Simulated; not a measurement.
# YIn3: further runs on the relaxed cell

An exercise on one series of results from a longer session: the logs are not shown, and one member is left open.

Method: DFT PBE, scalar-relativistic, plane waves, PAW.

1 further run of the same task is left out (set aside as unsound or not needed).

## The starting structure

It takes space group Pm-3m (No. 221, cubic). The conventional cell has a = 4.652 Å, b = 4.652 Å, c = 4.652 Å, α = 90.00°, β = 90.00°, γ = 90.00°. Around Y (site symmetry m-3m) lie 12 In at 3.29 Å. In (site symmetry 4/mmm) has 8 In at 3.29 Å and 4 Y at 3.29 Å as nearest neighbours.

Structure file:

```
CELL_PARAMETERS angstrom
4.65177 0.00000 0.00000
0.00000 4.65177 0.00000
0.00000 0.00000 4.65177
ATOMIC_POSITIONS crystal
Y 0.00000 0.00000 0.00000
In 0.00000 0.50000 0.50000
In 0.50000 0.00000 0.50000
In 0.50000 0.50000 0.00000
```

This cell was relaxed beforehand with the same method: volume 25.16 Å³/atom, gap on the mesh none (metal).

The first run:

The input, input.yaml:

```yaml
crystal:
  lattice:
    - [4.6517672548, 0.0, 0.0]
    - [0.0, 4.6517672548, 0.0]
    - [0.0, 0.0, 4.6517672548]
  atoms:
    - { symbol: "Y", position: [0.0, 0.0, 0.0] }
    - { symbol: In, position: [0.0, 0.5, 0.5] }
    - { symbol: In, position: [0.5, 0.0, 0.5] }
    - { symbol: In, position: [0.5, 0.5, 0.0] }
basis:
  ecutwfc: 420
kpoints:
  mp_grid: { grid: [10, 10, 10] }
  band_path:
    path:
      - [[0.0, 0.0, 0.0], [0.0, 0.5, 0.0], [0.5, 0.5, 0.0], [0.0, 0.0, 0.0], [0.5, 0.5, 0.5], [0.0, 0.5, 0.0]]
      - [[0.5, 0.5, 0.5], [0.5, 0.5, 0.0]]
    npoints: 14
hamiltonian:
  xc: pbe
scf:
  occupations: { method: gaussian, width: 0.1 }
output:
  forces: true
  stress: true
  eigenvalues: true
  populations: true
  dos: { projected: true, de: 0.02, nscf_kmesh: { grid: [15, 15, 15] } }
  bader: true
```

Among the steps run: Static run: bands, density of states and charges; Back to the database's cell; Point at V/V0 = 0.97; Volume × 1.03; Point at V/V0 = 0.94; Point at V/V0 = 1.06; Volume × 0.91; Point at V/V0 = 1.10; Volume × 0.88.

One table of the session follows, with a row left open; its other results are not shown here.

It belongs to the step «Energy against volume». 

| volume (Å³/atom) | energy above the lowest point (meV/atom) | pressure (GPa) |
| --- | --- | --- |
| 22.145 | 77.5 | 9.32 |
| 22.900 | 40.9 | 6.36 |
| 23.655 | 17.1 | 3.87 |
| 24.410 | 4.0 | 1.77 |
| 25.165 | 0.0 | 0.00 |
| 25.920 | ? | ? |
| 26.675 | 13.8 | -2.76 |
| 27.681 | 35.6 | -4.13 |

Estimate the missing values for volume (Å³/atom) = 25.920.

Worked estimate for «energy above the lowest point (meV/atom)». A straight line through the neighbours (25.165, 0.0) and (26.675, 13.8) gives 0.0 + (13.8 − 0.0) × (25.920 − 25.165) / (26.675 − 25.165) = 6.9; a parabola fitted to 4 rows on both sides gives 3.8.

As computed: energy above the lowest point (meV/atom): 3.7; pressure (GPa): -1.50. In «energy above the lowest point (meV/atom)» the line misses by +3.2 and the parabola by +0.1.

Wall times with 4 atoms in the input, where recorded: PBE single point (9 runs), 6.7 to 35 s each; PBE cell relaxation, 62 s. They ran on one thread of Intel Xeon Platinum 8488C (Sapphire Rapids), where recorded. Launch command of the longest: `dft run input.yaml --threads 1 --pin off --max-ram 2560MiB --backend cpu --events-out ev --progress --plain --runs-dir out`. The times give a sense of scale, and aren't a controlled comparison. Some hosts were shared, so the times are rough. The program was a development build.
